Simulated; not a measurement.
## ⁴³Ca NMR of the central transition in CaSiO3

Cell: an entry of the Crystallography Open Database (COD), its atoms then relaxed with PBE in this cell.

Space group P-1 (No. 2); a = 6.6501, b = 6.6970, c = 9.2986 Å, α = 69.58°, β = 83.46°, γ = 76.23°.

```
site  Wyckoff  site symmetry       x       y       z
 Ca1       2i              1  0.7372  0.7565  0.0003
 Ca3       2i              1  0.5743  0.9205  0.3356
 Ca5       2i              1  0.9117  0.2679  0.3519
 Si7       2i              1  0.4570  0.4763  0.3017
 Si9       2i              1  0.2287  0.7256  0.0156
Si11       2i              1  0.1065  0.8366  0.2948
 O13       2i              1  0.5452  0.2276  0.4046
 O15       2i              1  0.6402  0.6114  0.2637
 O17       2i              1  0.3623  0.4918  0.1375
 O19       2i              1  0.1125  0.6565  0.9044
 O21       2i              1  0.3725  0.9007  0.9399
 O23       2i              1  0.0432  0.8081  0.1358
 O25       2i              1  0.9113  0.8811  0.4080
 O27       2i              1  0.2332  0.0280  0.2573
 O29       2i              1  0.2529  0.5937  0.3889
```

One atom of each set is listed.

All values are calculated (DFT, PBE, plane waves and PAW, scalar-relativistic, 420 eV cutoff, Γ-centred 3×3×3 k-points, Fermi–Dirac smearing 0.02 eV), not measured.

⁴³Ca has I = 7/2 and Q = -40.80 mb (Pyykkö 2018); at 14.1 T its Larmor frequency is ν₀ = 40.5 MHz. Only the quadrupole interaction is simulated: positions count from each site's isotropic chemical shift, and J coupling is left out, as are shift anisotropy and dipolar coupling, which fast spinning averages.

Q: What does the ⁴³Ca spectrum (fast magic-angle spinning) show for each site?

A: 

```json
{"site": "Ca1", "first shell": "8 O at 2.34–2.66 Å", "C_Q (MHz)": "-3.37", "η": "0.67", "P_Q (MHz)": "3.61", "δ_QIS (ppm)": "-20.4", "breadth (kHz)": "1.90"}
{"site": "Ca3", "first shell": "6 O at 2.32–2.44 Å", "C_Q (MHz)": "-2.23", "η": "0.74", "P_Q (MHz)": "2.42", "δ_QIS (ppm)": "-9.16", "breadth (kHz)": "0.847"}
{"site": "Ca5", "first shell": "7 O at 2.27–2.89 Å", "C_Q (MHz)": "4.11", "η": "0.95", "P_Q (MHz)": "4.69", "δ_QIS (ppm)": "-34.2", "breadth (kHz)": "3.06"}
```

δ_QIS = −(ν_Q²/30ν₀²)[I(I+1) − 3/4](1 + η²/3) × 10⁶ ppm with ν_Q = 3|C_Q|/[2I(2I−1)]; it falls as 1/B₀² in ppm, and the breadth as 1/B₀ in kHz.

The relaxation (7 steps) took 56 s of wall time (3.6 min of CPU time) and 1.6 GiB at its peak, on 4 threads of Intel Xeon Platinum 8375C CPU @ 2.90GHz (Ice Lake) (x86_64; 48 cores open to the job, memory cap 8.0 GiB, no GPU), a shared host with a load of 0.4 a core.
